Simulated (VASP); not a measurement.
Runs of VASP 6.6.1 on TiPbO3. Symmetry: Pm-3m, No. 221, cubic system. Conventional cell: a = 3.969 Å, b = 3.969 Å, c = 3.969 Å, α = 90.00°, β = 90.00°, γ = 90.00°. Pb (site symmetry m-3m) is surrounded by 12 O at 2.81 Å. Ti (site symmetry m-3m) has 6 O at 1.98 Å as nearest neighbours. O (site symmetry 4/mmm) has 2 Ti at 1.98 Å as nearest neighbours. Measurements of this composition are mostly on another form, of space group No. 99.

| task | level | potentials or basis | spin | cell | k mesh | cutoff (eV) | gap on the mesh (eV) | pressure (GPa) | relaxed volume (Å³/atom) |
| --- | --- | --- | --- | --- | --- | --- | --- | --- | --- |
| band structure | PBEsol | VASP PAW PBE potentials, release 64 (Pb_d, Ti_sv, O) | off | as given | 7 × 7 × 7 | 520 | 1.79 | -6.4 | - |
| relaxation of cell and atoms | PBEsol | VASP PAW PBE potentials, release 64 (Pb_d, Ti_sv, O) | off | relaxed | 7 × 7 × 7 | 600 | 1.76 | 0.0 | (b) |
| band structure | LDA | VASP PAW LDA potentials, release 64 (Pb_d, Ti_sv, O) | SOC, no magnetisation | as given | 5 × 5 × 5 | 520 | - | -11.0 | - |
| relaxation of cell and atoms | LDA | VASP PAW LDA potentials, release 64 (Pb_d, Ti_sv, O) | off | relaxed | 7 × 7 × 7 | 600 | (a) | 0.1 | 11.75 |
| band structure | LDA | VASP PAW LDA potentials, release 64 (Pb_d, Ti_sv, O) | off | as given | 7 × 7 × 7 | 520 | (c) | - | - |

Alike in all rows: smearing fermi-dirac 0.05 eV.

Question: Estimate the missing entries.

Answer: (a) 1.69; (b) 12.05; (c) 1.75.

Caveats: spin-orbit coupling is left out, which as a rule narrows the gap of such compounds by several tenths of an eV (some runs); the PAW data sets were made with another functional, which shifts forces and pressure a little (some runs); the mesh misses the band edges, which the band path finds closer together (some runs); an odd mesh through Γ misses points on the zone boundary, where band edges often lie (some runs).

A k mesh can miss the band edges, and rows without SOC leave out spin-orbit coupling on Pb.

Runs at the PBE level aren't shown here.

Wall times with 5 atoms in the input: PBEsol cell relaxation, 68 s; LDA cell relaxation, 86 s; LDA band structure, 1.9 min; PBEsol band structure, 2 min; LDA band structure with spin-orbit coupling, 8.9 min. They ran on one MPI rank of Intel Xeon Platinum 8488C (Sapphire Rapids). Launch command of the longest: `mpirun -np 1 vasp_ncl > vasp.out`. This isn't a like-for-like benchmark. The hosts were shared, so the times are rough.
